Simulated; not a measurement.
Crystal: Ni3Pt.

```
Pt Ni
1.0
     3.62457    0.00000    0.00000
     0.00000    3.62457    0.00000
     0.00000    0.00000    3.62457
Pt Ni
1 3
Direct
  0.00000 0.00000 0.00000
  0.50000 0.50000 0.00000
  0.00000 0.50000 0.50000
  0.50000 0.00000 0.50000
```

The cell comes from a database or a generator and needn't be the stable form of this composition.

Base run:

| Item | Value |
| --- | --- |
| Program | unnamed code |
| Functional | PBEsol |
| Potentials or basis | built-in PAW |
| Cutoff | 420 eV (not typed: the program's choice for these potentials) |
| k mesh | 6 × 6 × 6 |
| Occupations | fermi-dirac, width 0.05 eV |
| Spin | collinear spin, ferromagnetic start |
| Starting moments | [0.0, 1.2666666667, 1.2666666667, 1.2666666667] μB |
| Fixed moment | 3.8 μB |

Its results: pressure -1.7 GPa; site moments Pt +0.54; Ni +1.08 μB.

Problem. The run is repeated on the same cell with these changes: fixed moment from 3.8 μB to 2.2 μB; moments at the start from [0.0, 1.27, 1.27, 1.27] to [0.0, 0.73, 0.73, 0.73]. What comes out?

Solution. Pressure -4.9 GPa; site moments Pt +0.31; Ni +0.66 μB.

Caveats: the total moment is fixed, so each spin has its own Fermi level; the PAW data sets come from PBE, with cores solved anew for the run's functional, which leaves a small shift of forces and pressure; the thresholds are loose for stress.

Timing: of two timed runs behind this (PBEsol single point; inputs of 4 atoms), the shorter took 7.9 s of wall time and the longer 8.3 s, on 2 threads of Intel Xeon at 2.5 GHz (Skylake/Cascade Lake). Launch command: `dft run input.yaml --threads 2 --pin off --max-ram 5632MiB --backend cpu --events-out ev --progress --plain --runs-dir out`. The hosts were shared with other jobs. The program was a development build.
